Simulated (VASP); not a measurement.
# Ba2ZnN2: single point with r2SCAN

Crystal: Ba2ZnN2.

```
Ba Zn N
1.0
    -2.08723    2.08723    6.45321
     2.08723   -2.08723    6.45321
     2.08723    2.08723   -6.45321
Ba Zn N
2 1 2
Direct
  0.34440 0.34440 0.00000
  0.65560 0.65560 0.00000
  0.00000 0.00000 0.00000
  0.14088 0.14088 0.00000
  0.85912 0.85912 0.00000
```

* Program: VASP 6.6.1
* Task: single point
* Functional: r2SCAN
* Potentials or basis: VASP PAW PBE potentials, release 64 (Ba_sv, Zn, N)
* Cutoff: 520 eV
* k mesh: 6 × 6 × 6
* Occupations: gaussian, width 0.01 eV
* Spin: no spin polarisation
* Dipole correction: no
* Further INCAR settings: ALGO = Normal; EDIFF = 1e-07; NBANDS = 29

```json
{"Pressure": "1.3 GPa", "Largest force": "0.143 eV/Å", "Band gap on the k mesh": "0.67 eV, indirect (least direct gap 0.76 eV)"}
```

Forces in eV/Å, atoms in the order of the input:
```
Ba   0.000  0.000  0.143
Ba   0.000  0.000 -0.143
Zn   0.000  0.000  0.000
N    0.000  0.000  0.053
N    0.000  0.000 -0.053
```

Stress tensor (GPa, compression positive):
```
0.94 0.00 0.00
0.00 0.94 0.00
0.00 0.00 1.91
```

Levels at points of the mesh, in eV from the valence-band top:
| k point | band 19 | band 20 | band 21 | band 22 | band 23 | band 24 |
| --- | --- | --- | --- | --- | --- | --- |
| (0.00, 0.00, 0.00) | -1.04 | 0.00 | 0.00 | 1.22 | 1.54 | 2.91 |
| (0.50, 0.00, 0.00) | -1.80 | -1.56 | -1.11 | 1.92 | 3.31 | 4.45 |
| (0.50, 0.50, 0.00) | -1.17 | -0.28 | -0.10 | 0.67 | 2.61 | 2.84 |
| (0.50, 0.50, 0.50) | -0.71 | -0.19 | -0.19 | 1.28 | 2.88 | 2.88 |

Wall time 7.8 min on 1 thread of Intel(R) Xeon(R) 6975P-C (Granite Rapids), with other jobs on the host, peak memory 0.48 GiB.

Caveat: the PAW data sets were made with another functional, which shifts forces and pressure a little; spin-orbit coupling is left out, which moves the levels of the heavy elements. r2SCAN opens gaps a little over a GGA but as a rule still falls short of measured ones.
